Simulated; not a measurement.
## How much do the gradients of La₂MoO₅ depend on the method?

Cell: a computed structure from the Materials Project (it need not be an observed phase), atoms as given.

```
CELL_PARAMETERS angstrom
-4.51300 4.51300 3.04901
4.51300 -4.51300 3.04901
4.51300 4.51300 -3.04901
ATOMIC_POSITIONS crystal
La 0.39214 0.17835 0.57049
La 0.60786 0.82165 0.42951
La 0.82165 0.39214 0.21379
La 0.17835 0.60786 0.78621
Mo 0.20437 0.20437 0.00000
Mo 0.79563 0.79563 0.00000
O 0.75000 0.25000 0.50000
O 0.25000 0.75000 0.50000
O 0.45482 0.36032 0.28440
O 0.07592 0.17042 0.71560
O 0.17042 0.45482 0.09450
O 0.36032 0.07592 0.90550
O 0.54518 0.63968 0.71560
O 0.92408 0.82959 0.28440
O 0.82959 0.54518 0.90550
O 0.63968 0.92408 0.09450
```

Sites (sets of like atoms) are named by element and the number of their first atom in this list.

First run. Level of theory: DFT, PBE, plane waves and PAW, scalar-relativistic, collinear spin, 420 eV cutoff, Γ-centred 4×4×4 k-points, Fermi–Dirac smearing 0.02 eV. Start moments as typed (μB): 2 on each Mo, none on the rest.

```
site  atom  V_zz (10²¹ V/m²)     η  m (μB)
  La     1              7.33  0.33    0.01
  Mo     5             19.63  0.00    0.33
  O7     7              0.44  0.00    0.00
  O9     9              2.52  0.08    0.07
```

Second run. The same atoms and settings, except that the functional is r2SCAN and the cutoff is 500 eV.

**Question.** What does the second run give?

**Answer.** 

| site | atom | V_zz | η | change of V_zz | m (μB) |
| --- | --- | --- | --- | --- | --- |
| La | 1 | 7.42 | 0.27 | +0.09 | 0.00 |
| Mo | 5 | 21.7 | 0.00 | +2.06 | 0.35 |
| O7 | 7 | 0.42 | 0.00 | -0.02 | 0.00 |
| O9 | 9 | 2.62 | 0.21 | +0.10 | 0.07 |

The largest change of V_zz is on Mo, from 19.63 to 21.7. In per cent, |V_zz| changes by +1 on La, +10 on Mo, +4 on O (all sites that start above 0.5).

Without spin–orbit coupling (the program notes it for La and Mo) the gradients can shift by some per cent, and by up to a factor of two, as the program warns. The magnetic order is the one that the run reached from its start moments, not necessarily the measured one.
For the first run: The largest force is 0.5 eV/Å, so the atoms aren't at the calculated equilibrium and relaxing them would move these values. With a gap of 0.2 eV on this mesh, small gradients can still move by 0.1 × 10²¹ V/m² or more as the k-mesh gets denser.
For the second run: At this cell the principal stresses reach 6 GPa in size with r2SCAN, which can matter for small gradients. The largest force is 0.8 eV/Å, so the atoms aren't at the calculated equilibrium and relaxing them would move these values. The program didn't check the stability of this electronic state in full, so a lower one may lie near. With a gap of 0.6 eV on this mesh, small gradients can still move by 0.1 × 10²¹ V/m² or more as the k-mesh gets denser.

Cost: of two timed runs behind this (inputs of 16 atoms), the shorter took 55 s of wall time and the longer 1.7 min, on one thread of Intel Xeon 6975P-C (Granite Rapids). Launch command: `dft run input.yaml --threads 1 --pin off --max-ram 3072MiB --backend cpu --events-out ev --progress --plain --runs-dir out`. The hosts were shared with other jobs. The program was a development build.
